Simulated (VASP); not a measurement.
A run of VASP 6.6.1:

The input POSCAR:

```
TiNi
1.0
    2.9880661300      0.0000000000      0.0000000000
    0.0000000000      2.9880661300      0.0000000000
    0.0000000000      0.0000000000      2.9880661300
Ni Ti
1 1
Direct
    0.0026170000      0.0325370000     -0.0164770000
    0.5042250000      0.5012660000      0.5140770000
```

Contents of INCAR.step1:

```
SYSTEM = TiNi
ALGO = Normal
EDIFF = 1E-7
ENCUT = 520
GGA = PE
ISIF = 2
ISMEAR = 1
ISPIN = 2
IVDW = 11
LASPH = .True.
LCHARG = .True.
LDAU = .True.
LDAUJ = 0 0
LDAUL = 2 2
LDAUPRINT = 1
LDAUTYPE = 2
LDAUU = 5 4
LMAXMIX = 4
LORBIT = 11
LREAL = .False.
LWAVE = .False.
MAGMOM = 1 -1
NBANDS = 22
NELM = 150
PREC = Accurate
SIGMA = 0.2
```

KPOINTS.step1

```
k-points
0
Gamma
  9 9 9
  0 0 0
```

File INCAR.step2:

```
SYSTEM = TiNi
ALGO = Normal
EDIFF = 1E-7
ENCUT = 520
GGA = PE
ICHARG = 11
ISIF = 2
ISMEAR = 0
ISPIN = 2
IVDW = 11
LASPH = .True.
LCHARG = .False.
LDAU = .True.
LDAUJ = 0 0
LDAUL = 2 2
LDAUPRINT = 1
LDAUTYPE = 2
LDAUU = 5 4
LMAXMIX = 4
LORBIT = 11
LREAL = .False.
LWAVE = .False.
MAGMOM = 1 -1
NBANDS = 22
NELM = 150
PREC = Accurate
SIGMA = 0.05
```

File KPOINTS.step2:

```
path GXMGRX,MR
10
line-mode
reciprocal
 0.0000000000  0.0000000000  0.0000000000  G
 0.0000000000  0.5000000000  0.0000000000  X

 0.0000000000  0.5000000000  0.0000000000  X
 0.5000000000  0.5000000000  0.0000000000  M

 0.5000000000  0.5000000000  0.0000000000  M
 0.0000000000  0.0000000000  0.0000000000  G

 0.0000000000  0.0000000000  0.0000000000  G
 0.5000000000  0.5000000000  0.5000000000  R

 0.5000000000  0.5000000000  0.5000000000  R
 0.0000000000  0.5000000000  0.0000000000  X

 0.5000000000  0.5000000000  0.0000000000  M
 0.5000000000  0.5000000000  0.5000000000  R
```

Potentials or basis: VASP PAW PBE potentials, release 64 (Ni, Ti_sv).

Command:

```console
$ cat potpaw_PBE.64/Ni/POTCAR potpaw_PBE.64/Ti_sv/POTCAR > POTCAR
$ cp INCAR.step1 INCAR
$ cp KPOINTS.step1 KPOINTS
$ mpirun -np 1 vasp_std > vasp.out
$ cp INCAR.step2 INCAR
$ cp KPOINTS.step2 KPOINTS
$ mpirun -np 1 vasp_std > vasp.out
```

Hardware: 1 thread of Intel(R) Xeon(R) 6975P-C (Granite Rapids) (shared host).

Task: Estimate the wall time of this run.

Result: Run time: 4.5 min on 1 thread of Intel(R) Xeon(R) 6975P-C (Granite Rapids), with other jobs on the host, peak memory 0.41 GiB. Counts: scf iterations 9, k points 60.
